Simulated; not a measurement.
# ZnGaAsSe: the cell at several levels of theory, part 2 of 3

Plane waves. Earlier steps stand in the parts before.

**3. r2SCAN: cell and atoms**

The cell of step 2 is the starting point.

The input, input.yaml:

```yaml
crystal:
  lattice:
    - [2.0281314638, 1.1709422466, 6.6484249528]
    - [-2.0281314638, 1.1709422466, 6.6484249528]
    - [0.0, -2.3418844932, 6.6484249528]
  atoms:
    - { symbol: Zn, position: [0.0021057596, 0.0021057596, 0.0021057596] }
    - { symbol: Ga, position: [0.4983622, 0.4983622, 0.4983622] }
    - { symbol: As, position: [0.1254264565, 0.1254264565, 0.1254264565] }
    - { symbol: Se, position: [0.6241065839, 0.6241065839, 0.6241065839] }
kpoints:
  mp_grid: { grid: [6, 6, 6] }
hamiltonian:
  xc: r2scan
scf:
  occupations: { method: fermi_dirac, width: 0.02 }
relax:
  f_tol: 0.005
  cell: {}
```

Launch:

```
> dft run input.yaml --threads 2 --pin off --max-ram 2211MiB --backend cpu --events-out ev --progress --plain --runs-dir out
```

Standard output:

```text
Warning: RAYON_NUM_THREADS=2 ignored (pool sized by the plan → 2); use --threads N
basis.fft_grid_basis auto: the FFT boxes are laid along the combinations [[1, 0, -1], [0, 1, -1], [0, 0, 1]] of the cell's own vectors, 4.056, 4.056 and 7.049 Å long. The dense box has 30×30×54 points. Along the cell's own vectors, as sized, it would have 54×54×54, 3.24 times as many. Of the 6 symmetry operations that the crystal satisfies within crystal.symmetry.tolerance (time reversal apart; of a slab, those that keep its plane) the dense box along the cell's own vectors carries 6, and the one as laid loses 4 of those. basis.fft_grid_basis: typed keeps the cell's own vectors: state it where this run's energies or levels are differenced outside the engine with another run's, or held beside a run that keeps those vectors.
Engine: dft, x86_64-unknown-linux-gnu
Pseudopotentials: kind: paw
Pseudopotential: Zn, paw, valence charge 12, recommended cutoff 500 eV (meta_gga), Zn.paw
Pseudopotential: Ga, paw, valence charge 13, recommended cutoff 500 eV (meta_gga), Ga.paw
Pseudopotential: As, paw, valence charge 15, recommended cutoff 500 eV (meta_gga), As.paw
Pseudopotential: Se, paw, valence charge 16, recommended cutoff 500 eV (meta_gga), Se.paw
Functional definition: r2SCAN
  parameter k0 = 0.174
  parameter k1 = 0.065
  parameter a1 = 4.9479
  exchange = r2scan_x(k0 = k0, k1 = k1, a1 = a1)
  correlation = r2scan_c
Crystal: 4 atoms, lattice volume = 94.733 Å³
Basis set: ecut = 500 eV, 2437 PW (Γ), FFT grids on a1−a3, a2−a3, a3, exchange–correlation on 120×120×216 points (64 copies of the dense FFT grid, shifted against one another)
Bands: 34, of which v1, the nominal top of the filled ones, is band 28 counted from 1 (27 counted from 0)
Symmetry: 6 space group operations
Space group: R3m (ITA 160), of the structure as read, at distance tolerance 4.6e-5 Å
k-points: 32 of 216 (time reversal used)
Non-local potential: Zn, projectors of the file, l = 0: 2, l = 1: 2, l = 2: 3, l = 3: 1
Non-local potential: Ga, projectors of the file, l = 0: 2, l = 1: 2, l = 2: 3, l = 3: 1
Non-local potential: As, projectors of the file, l = 0: 2, l = 1: 2, l = 2: 3, l = 3: 1
Non-local potential: Se, projectors of the file, l = 0: 2, l = 1: 2, l = 2: 3, l = 3: 1
PAW form: soft (Blöchl's): semilocal exchange-correlation on the pseudo side does not see the compensation charge
PAW frozen core: Zn, regenerated for the run's functional (the file was generated under x = pbe(κ = 0.804, μ = 0.2195149727645171), c = pbe(β = 0.06672455060314922))
PAW frozen core: Ga, regenerated for the run's functional (the file was generated under x = pbe(κ = 0.804, μ = 0.2195149727645171), c = pbe(β = 0.06672455060314922))
PAW frozen core: As, regenerated for the run's functional (the file was generated under x = pbe(κ = 0.804, μ = 0.2195149727645171), c = pbe(β = 0.06672455060314922))
PAW frozen core: Se, regenerated for the run's functional (the file was generated under x = pbe(κ = 0.804, μ = 0.2195149727645171), c = pbe(β = 0.06672455060314922))
PAW one-centre angular grid: Zn, 590 points (default); XC on 261 of its mesh's 2673 points in the sphere
PAW one-centre angular grid: Ga, 590 points (default); XC on 160 Gauss nodes
PAW one-centre angular grid: As, 590 points (default); XC on 160 Gauss nodes
PAW one-centre angular grid: Se, 590 points (default); XC on 160 Gauss nodes
Initial density: superposition of atomic densities (neutral atoms: chi_scale 0, normalization atom), corrected by the library's trained network
Initial wavefunctions: pseudopotential atomic-orbital guess
Functional: x = r2scan, c = r2scan; τ floored in thin density (d = 2e-4 eV/Å³)
SCF iter   1: F=—  HF=-17461.117743 eV  |F-HF|=—  |Δ(HF+E_count)|=         —  Δρ=1.11e-2  dr2=5.20e-2  dr2_τ=8.61e-3  ethr=1.77e-3  ⟨swp⟩=6.1  Hψ=4567  notcnv=0
preconditioner: auto → Resta (q_TF=auto, 2.499 Å⁻¹)  ε∞=3.9  [insulator: Δε(μ)=0.984 eV  Ē_g=13.494 eV  σ=0.020 eV  W_gap=1.00  n_scr=28 (ndim 8)  ℏωp=22.9 eV  f_vac=0.113  D(μ)=0.00/eV (n_scr^D=0)  ε∞_Penn≈3.9]
SCF iter   2: F=—  HF=-17461.121458 eV  |F-HF|=—  |Δ(HF+E_count)|=   3.72e-3  Δρ=2.06e-3  dr2=3.80e-3  dr2_τ=2.22e-4  ethr=9.29e-5  ⟨swp⟩=2.3  Hψ=2241  notcnv=0  defer=43
SCF iter   3: F=—  HF=-17461.120245 eV  |F-HF|=—  |Δ(HF+E_count)|=   1.21e-3  Δρ=2.44e-3  dr2=2.90e-3  dr2_τ=1.38e-5  ethr=6.79e-6  ⟨swp⟩=2.0  Hψ=1770  notcnv=0  defer=11
automatic band count: iteration 3 solves 33 bands in place of 34: the levels show a gap, and the empty bands left out lie too high to hold charge; the band table lists the bands solved (type scf.n_extra_bands for more)
SCF iter   4: F=—  HF=-17461.120418 eV  |F-HF|=—  |Δ(HF+E_count)|=   1.74e-4  Δρ=8.32e-4  dr2=4.71e-4  dr2_τ=6.06e-6  ethr=5.19e-6  ⟨swp⟩=3.0  Hψ=2075  notcnv=0  defer=11
SCF iter   5: F=—  HF=-17461.120230 eV  |F-HF|=—  |Δ(HF+E_count)|=   1.88e-4  Δρ=1.98e-4  dr2=4.35e-5  dr2_τ=5.82e-7  ethr=8.40e-7  ⟨swp⟩=2.0  Hψ=1781  notcnv=0  defer=11
SCF iter   6: F=—  HF=-17461.120248 eV  |F-HF|=—  |Δ(HF+E_count)|=   1.78e-5  Δρ=9.01e-5  dr2=8.68e-6  dr2_τ=7.96e-8  ethr=7.76e-8  ⟨swp⟩=2.0  Hψ=1941  notcnv=0  defer=11
SCF iter   7: F=—  HF=-17461.120250 eV  |F-HF|=—  |Δ(HF+E_count)|=   2.23e-6  Δρ=2.99e-5  dr2=1.18e-6  dr2_τ=1.13e-8  ethr=1.55e-8  ⟨swp⟩=2.0  Hψ=1781  notcnv=0  defer=11
SCF iter   8: F=-17461.120250 eV  HF=-17461.120250 eV  |F-HF|=7.11e-8  |Δ(HF+E_count)|=   7.41e-8  Δρ=9.24e-6  dr2=8.94e-8  dr2_τ=1.05e-9  ethr=1.79e-10  ⟨swp⟩=3.0  Hψ=4596  notcnv=0
SCF 1 converged in 8 iterations: F = -17461.120250 eV  dr2 = 8.94e-8
relax step   1: F+E_penalty+E_count = -17461.12025012 eV  Δ(F+E_penalty+E_count) = +0.000e0 eV  max|allowed force component| = 4.707e-2 eV/Å  Δτ_max = 0.0000 Å  P = -2.434 GPa  Ω = 94.733 Å³  (8 SCF iters, dr2 threshold 1.00e-7 eV, accepted)
Crystal: 4 atoms, lattice volume = 91.465 Å³
Basis set: ecut = 500 eV, 2345 PW (Γ), FFT grids on a1−a3, a2−a3, a3, exchange–correlation on 120×120×216 points (64 copies of the dense FFT grid, shifted against one another)
Initial density: handed on by an earlier stage of this run
Initial wavefunctions: those handed on with the density
iter 1 solved again at ethr=1.15e-5 eV; its pass at ethr=3.10e-3 eV (dr2=6.45e-3 eV) is discarded
SCF iter   1: F=—  HF=-17461.129275 eV  |F-HF|=—  |Δ(HF+E_count)|=         —  Δρ=1.73e-3  dr2=6.47e-3  dr2_τ=5.14e-3  ethr=1.15e-5  ⟨swp⟩=1.6  Hψ=4975  notcnv=0
automatic band count: iteration 1 solves 32 bands in place of 34: the levels show a gap, and the empty bands left out lie too high to hold charge; the band table lists the bands solved (type scf.n_extra_bands for more)
preconditioner: auto → Resta (q_TF=auto, 2.514 Å⁻¹)  ε∞=4.4  [insulator: Δε(μ)=1.213 eV  Ē_g=12.683 eV  σ=0.020 eV  W_gap=1.00  n_scr=28 (ndim 8)  ℏωp=23.3 eV  f_vac=0.095  D(μ)=0.00/eV (n_scr^D=0)  ε∞_Penn≈4.4]
SCF iter   2: F=—  HF=-17461.149391 eV  |F-HF|=—  |Δ(HF+E_count)|=   2.01e-2  Δρ=9.78e-4  dr2=1.88e-3  dr2_τ=2.56e-5  ethr=1.15e-5  ⟨swp⟩=3.0  Hψ=1653  notcnv=0
SCF iter   3: F=—  HF=-17461.149061 eV  |F-HF|=—  |Δ(HF+E_count)|=   3.30e-4  Δρ=4.59e-4  dr2=4.10e-4  dr2_τ=5.90e-6  ethr=3.35e-6  ⟨swp⟩=2.5  Hψ=1773  notcnv=0
SCF iter   4: F=—  HF=-17461.149011 eV  |F-HF|=—  |Δ(HF+E_count)|=   4.98e-5  Δρ=2.40e-4  dr2=3.79e-5  dr2_τ=5.95e-7  ethr=7.32e-7  ⟨swp⟩=2.0  Hψ=1634  notcnv=0
SCF iter   5: F=—  HF=-17461.149001 eV  |F-HF|=—  |Δ(HF+E_count)|=   1.04e-5  Δρ=9.31e-5  dr2=1.15e-5  dr2_τ=1.06e-7  ethr=6.77e-8  ⟨swp⟩=2.0  Hψ=1606  notcnv=0
SCF iter   6: F=—  HF=-17461.149003 eV  |F-HF|=—  |Δ(HF+E_count)|=   1.83e-6  Δρ=5.53e-5  dr2=1.90e-6  dr2_τ=4.54e-8  ethr=2.05e-8  ⟨swp⟩=2.0  Hψ=1897  notcnv=0
SCF iter   7: F=-17461.149002 eV  HF=-17461.149002 eV  |F-HF|=1.22e-7  |Δ(HF+E_count)|=   6.75e-7  Δρ=1.62e-5  dr2=2.86e-7  dr2_τ=4.11e-9  ethr=7.14e-10  ⟨swp⟩=5.0  Hψ=4422  notcnv=0
SCF 2 converged in 7 iterations: F = -17461.149002 eV  dr2 = 2.86e-7
relax step   2: F+E_penalty+E_count = -17461.14900183 eV  Δ(F+E_penalty+E_count) = -2.875e-2 eV  max|allowed force component| = 4.039e-2 eV/Å  Δτ_max = 0.0072 Å  P = -0.239 GPa  Ω = 91.465 Å³  energy of the carried Pulay correction = +6.239e-4 eV  (7 SCF iters, dr2 threshold 4.00e-7 eV, accepted)
Crystal: 4 atoms, lattice volume = 91.103 Å³
Basis set: ecut = 500 eV, 2327 PW (Γ), FFT grids on a1−a3, a2−a3, a3, exchange–correlation on 120×120×216 points (64 copies of the dense FFT grid, shifted against one another)
iter 1 solved again at ethr=3.27e-7 eV; its pass at ethr=3.10e-3 eV (dr2=1.83e-4 eV) is discarded
SCF iter   1: F=—  HF=-17461.149136 eV  |F-HF|=—  |Δ(HF+E_count)|=         —  Δρ=3.57e-4  dr2=1.73e-4  dr2_τ=1.36e-4  ethr=3.27e-7  ⟨swp⟩=2.0  Hψ=4839  notcnv=0
automatic band count: iteration 1 solves 32 bands in place of 34: the levels show a gap, and the empty bands left out lie too high to hold charge; the band table lists the bands solved (type scf.n_extra_bands for more)
preconditioner: auto → Resta (q_TF=auto, 2.516 Å⁻¹)  ε∞=4.4  [insulator: Δε(μ)=1.275 eV  Ē_g=12.686 eV  σ=0.020 eV  W_gap=1.00  n_scr=28 (ndim 8)  ℏωp=23.3 eV  f_vac=0.100  D(μ)=0.00/eV (n_scr^D=0)  ε∞_Penn≈4.4]
SCF iter   2: F=—  HF=-17461.149424 eV  |F-HF|=—  |Δ(HF+E_count)|=   2.88e-4  Δρ=1.77e-4  dr2=4.79e-5  dr2_τ=5.01e-7  ethr=3.10e-7  ⟨swp⟩=2.0  Hψ=1448  notcnv=0
SCF iter   3: F=—  HF=-17461.149417 eV  |F-HF|=—  |Δ(HF+E_count)|=   6.84e-6  Δρ=7.20e-5  dr2=7.45e-6  dr2_τ=1.99e-7  ethr=8.55e-8  ⟨swp⟩=2.1  Hψ=1920  notcnv=0
SCF iter   4: F=—  HF=-17461.149417 eV  |F-HF|=—  |Δ(HF+E_count)|=   6.75e-7  Δρ=3.35e-5  dr2=1.13e-6  dr2_τ=1.46e-8  ethr=1.33e-8  ⟨swp⟩=2.0  Hψ=1920  notcnv=0
SCF iter   5: F=—  HF=-17461.149417 eV  |F-HF|=—  |Δ(HF+E_count)|=   5.32e-8  Δρ=1.89e-5  dr2=3.06e-7  dr2_τ=2.96e-9  ethr=2.01e-9  ⟨swp⟩=2.0  Hψ=1579  notcnv=0
SCF iter   6: F=-17461.149417 eV  HF=-17461.149417 eV  |F-HF|=7.53e-8  |Δ(HF+E_count)|=   1.60e-8  Δρ=7.44e-6  dr2=6.65e-8  dr2_τ=1.15e-9  ethr=2.87e-10  ⟨swp⟩=4.5  Hψ=3888  notcnv=0
SCF 3 converged in 6 iterations: F = -17461.149417 eV  dr2 = 6.65e-8
relax step   3: F+E_penalty+E_count = -17461.14941658 eV  Δ(F+E_penalty+E_count) = -4.147e-4 eV  max|allowed force component| = 1.658e-2 eV/Å  Δτ_max = 0.0044 Å  P = +0.024 GPa  Ω = 91.103 Å³  energy of the carried Pulay correction = +6.943e-4 eV  (6 SCF iters, dr2 threshold 1.60e-7 eV, accepted)
Crystal: 4 atoms, lattice volume = 91.134 Å³
Basis set: ecut = 500 eV, 2339 PW (Γ), FFT grids on a1−a3, a2−a3, a3, exchange–correlation on 120×120×216 points (64 copies of the dense FFT grid, shifted against one another)
iter 1 solved again at ethr=1.75e-8 eV; its pass at ethr=3.10e-3 eV (dr2=9.81e-6 eV) is discarded
SCF iter   1: F=—  HF=-17461.149421 eV  |F-HF|=—  |Δ(HF+E_count)|=         —  Δρ=1.05e-4  dr2=9.33e-6  dr2_τ=8.88e-6  ethr=1.75e-8  ⟨swp⟩=2.1  Hψ=4621  notcnv=0
automatic band count: iteration 1 solves 32 bands in place of 34: the levels show a gap, and the empty bands left out lie too high to hold charge; the band table lists the bands solved (type scf.n_extra_bands for more)
preconditioner: auto → Resta (q_TF=auto, 2.516 Å⁻¹)  ε∞=4.4  [insulator: Δε(μ)=1.278 eV  Ē_g=12.683 eV  σ=0.020 eV  W_gap=1.00  n_scr=28 (ndim 8)  ℏωp=23.3 eV  f_vac=0.101  D(μ)=0.00/eV (n_scr^D=0)  ε∞_Penn≈4.4]
SCF iter   2: F=—  HF=-17461.149431 eV  |F-HF|=—  |Δ(HF+E_count)|=   9.79e-6  Δρ=5.49e-5  dr2=2.13e-6  dr2_τ=1.83e-8  ethr=1.67e-8  ⟨swp⟩=2.0  Hψ=1473  notcnv=0
SCF iter   3: F=—  HF=-17461.149431 eV  |F-HF|=—  |Δ(HF+E_count)|=   1.79e-7  Δρ=2.23e-5  dr2=4.64e-7  dr2_τ=4.56e-9  ethr=3.80e-9  ⟨swp⟩=2.0  Hψ=1376  notcnv=0
SCF iter   4: F=—  HF=-17461.149431 eV  |F-HF|=—  |Δ(HF+E_count)|=   4.20e-8  Δρ=1.03e-5  dr2=8.75e-8  dr2_τ=1.32e-9  ethr=8.28e-10  ⟨swp⟩=2.0  Hψ=1378  notcnv=0
SCF iter   5: F=-17461.149431 eV  HF=-17461.149431 eV  |F-HF|=7.28e-11  |Δ(HF+E_count)|=   2.79e-8  Δρ=3.24e-6  dr2=1.25e-8  dr2_τ=1.75e-10  ethr=3.07e-11  ⟨swp⟩=3.0  Hψ=4249  notcnv=0
SCF 4 converged in 5 iterations: F = -17461.149431 eV  dr2 = 1.25e-8
relax step   4: F+E_penalty+E_count = -17461.14943071 eV  Δ(F+E_penalty+E_count) = -1.413e-5 eV  max|allowed force component| = 1.312e-3 eV/Å  Δτ_max = 0.0015 Å  P = +0.003 GPa  Ω = 91.134 Å³  energy of the carried Pulay correction = +6.884e-4 eV  (5 SCF iters, dr2 threshold 1.72e-8 eV, accepted)
Initial wavefunctions: pseudopotential atomic-orbital guess (no wavefunctions were taken with the density)
iter 1 solved again at ethr=1.47e-7 eV; its pass at ethr=3.10e-3 eV (dr2=8.24e-5 eV) is discarded
SCF iter   1: F=—  HF=-17461.148815 eV  |F-HF|=—  |Δ(HF+E_count)|=         —  Δρ=4.01e-5  dr2=4.92e-7  dr2_τ=2.95e-7  ethr=1.47e-7  ⟨swp⟩=2.6  Hψ=6898  notcnv=0
preconditioner: auto → Resta (q_TF=auto, 2.516 Å⁻¹)  ε∞=4.0  [insulator: Δε(μ)=1.278 eV  Ē_g=13.528 eV  σ=0.020 eV  W_gap=1.00  n_scr=28 (ndim 8)  ℏωp=23.3 eV  f_vac=0.101  D(μ)=0.00/eV (n_scr^D=0)  ε∞_Penn≈4.0]
SCF iter   2: F=—  HF=-17461.148817 eV  |F-HF|=—  |Δ(HF+E_count)|=   1.86e-6  Δρ=3.56e-5  dr2=5.47e-7  dr2_τ=1.35e-8  ethr=8.78e-10  ⟨swp⟩=2.0  Hψ=1734  notcnv=0
SCF iter   3: F=—  HF=-17461.148817 eV  |F-HF|=—  |Δ(HF+E_count)|=   1.06e-7  Δρ=8.63e-6  dr2=3.15e-8  dr2_τ=2.60e-9  ethr=8.78e-10  ⟨swp⟩=2.0  Hψ=1660  notcnv=0
SCF iter   4: F=—  HF=-17461.148817 eV  |F-HF|=—  |Δ(HF+E_count)|=   6.66e-8  Δρ=2.14e-6  dr2=3.35e-9  dr2_τ=4.89e-11  ethr=5.62e-11  ⟨swp⟩=2.1  Hψ=1672  notcnv=0
SCF iter   5: F=—  HF=-17461.148817 eV  |F-HF|=—  |Δ(HF+E_count)|=  5.02e-10  Δρ=1.13e-6  dr2=7.54e-10  dr2_τ=7.38e-12  ethr=5.98e-12  ⟨swp⟩=2.0  Hψ=1654  notcnv=0
SCF iter   6: F=—  HF=-17461.148817 eV  |F-HF|=—  |Δ(HF+E_count)|=   1.20e-9  Δρ=3.51e-7  dr2=8.87e-11  dr2_τ=1.81e-12  ethr=1.35e-12  ⟨swp⟩=2.0  Hψ=1824  notcnv=0
SCF iter   7: F=-17461.148817 eV  HF=-17461.148817 eV  |F-HF|=0.00e0  |Δ(HF+E_count)|=  2.91e-11  Δρ=1.82e-7  dr2=3.34e-11  dr2_τ=4.74e-13  ethr=1.00e-12  ⟨swp⟩=4.2  Hψ=3982  notcnv=0
SCF 5 converged in 7 iterations: F = -17461.148817 eV  dr2 = 3.34e-11
relax step   5: F+E_penalty+E_count = -17461.14881695 eV  Δ(F+E_penalty+E_count) = +6.138e-4 eV  max|allowed force component| = 1.325e-3 eV/Å  Δτ_max = 0.0000 Å  P = -0.004 GPa  Ω = 91.134 Å³  stress off target by 6.33e-3 GPa  SCF on the basis re-selected at this cell (its energy is not comparable with the rows above)  (7 SCF iters)
basis re-selected at this cell: Δ(F+E_penalty+E_count) = +6.138e-4 eV, ΔP = -0.007 GPa vs the last step (what re-selecting the basis moved, of the pressure what is left beyond the Pulay correction that the steps carried, after the strain that the cell walked since its last selection, with what the two solves' SCF thresholds leave and, on support functions, any second-order correction that the steps lacked; it is no measure of the basis error at this ecutwfc). This SCF's stress stands 6.33e-3 GPa from its target on what of the cell is left free (relax.cell.stress_tol is 5.00e-2 GPa) and its largest allowed force component is 1.32e-3 eV/Å (relax.f_tol is 5.00e-3 eV/Å): within both
SCF converged after 7 iterations
Free energy (F): -17461.148817 eV
Harris-Foulkes:  -17461.148817 eV  (|F-HF|=0.00e0)
Internal energy: -17461.148817 eV  (E = F + TS)
E sigma→0 (E₀):  -17461.148817 eV
Fermi energy:    7.896425 eV
--- Per-component energies (eV) ---
  E_band       = -734.600133
  E_kinetic    = 467.877082
  E_local      = -8331.039017  (includes V_loc(G=0)·N_el)
  E_nonlocal   = -220.300714
  E_hartree    = 4022.858100
  E_xc         = -358.750989
  E_vxc        = -303.070780  (∫ρ·V_xc dr)
  E_paw        = -7627.239124  (= ΣΔE_a)
  E_vpaw       = -409.373222  (= ΣTr[D̂ρ^β])
  E_aug_tail   = -0.000292  (compensation charges beyond the density's cutoff)
  E_vtau       = 15.590689  (kinetic-family band-sum trace: ∫τ·v_τ [+ j·A + Jᵃ·Aᵃ] dr)
  E_ewald      = -5410.495997
  E_core_change = -4.057867  (= ΣΔE_core)
  E_smearing   = -0.000000  (= −TS)
  E_closure    = 0.000000  (closes the sum)
  Σ components = -17461.148817   (vs F -17461.148817, Δ=0.00e0)
--- Forces (eV/Å), atoms counted from 1 ---
  atom   1  Zn    -0.00000000     0.00000000    -0.00011684
  atom   2  Ga     0.00000000     0.00000000     0.00076270
  atom   3  As     0.00000000    -0.00000000    -0.00132557
  atom   4  Se     0.00000000    -0.00000000     0.00067646
  max |Σ_I F_I| component: 3.25e-6 eV/Å
--- Stress (GPa, compression-positive) ---
       -0.006327       0.000000      -0.000000
        0.000000      -0.006327       0.000000
       -0.000000       0.000000       0.000197
  P = ⅓ Tr σ = -0.0042 GPa (-0.042 kbar)
--- Relaxed structure (4 steps of the walk, 4 accepted, 1 SCFs on fresh bases) ---
  F+E_penalty+E_count = -17461.14881695 eV   max|allowed force component| = 1.325e-3 eV/Å   (the final SCF, on the basis selected at the relaxed cell)
  cell:  # Å, volume = 91.1338 Å³
    - [2.0015706035378433, 1.155607326754616, 6.566696446326593]
    - [-2.0015706035378433, 1.155607326754616, 6.566696446326593]
    - [8.596917201805177e-34, -2.311214653509232, 6.566696446326593]
  atoms:
    - { symbol: Zn, position: [0.0022297414598431097, 0.0022297414598431097, 0.0022297414598431097] }
    - { symbol: Ga, position: [0.4983052507185095, 0.4983052507185095, 0.4983052507185095] }
    - { symbol: As, position: [0.12555713945218025, 0.12555713945218025, 0.12555713945218025] }
    - { symbol: Se, position: [0.6239088683694669, 0.6239088683694669, 0.6239088683694669] }
```

Wall time 41 s (2 threads of Intel Xeon Platinum 8488C (Sapphire Rapids), shared host); peak memory 0.69 GiB.

The path of the relaxation:

```
step  energy change (meV/atom)  largest force (eV/Å)  pressure (GPa)  volume (Å³/atom)
   1                       0.0                0.0471           -2.43            23.683
   2                      -7.2                0.0404           -0.24            22.866
   3                      -7.3                0.0166            0.02            22.776
   4                      -7.3                0.0013            0.00            22.783
   5                      -7.1                0.0013            0.00            22.783
```

Step 5 solves the same cell on a plane-wave basis chosen anew, so the energy can jump there without a move.

The table lists every geometry solved, with passes on a fresh basis, whose energies don't compare exactly with the rows above.

|  | before | after | change |
| --- | --- | --- | --- |
| a (Å) | 4.056 | 4.003 | -1.31 % |
| c (Å) | 19.945 | 19.700 | -1.23 % |
| volume (Å³/atom) | 23.683 | 22.783 | -3.80 % |
| shortest distance (Å) | 2.460 | 2.430 | -1.22 % |
| space group | R3m | R3m | same |

[end of part 2 of 3]
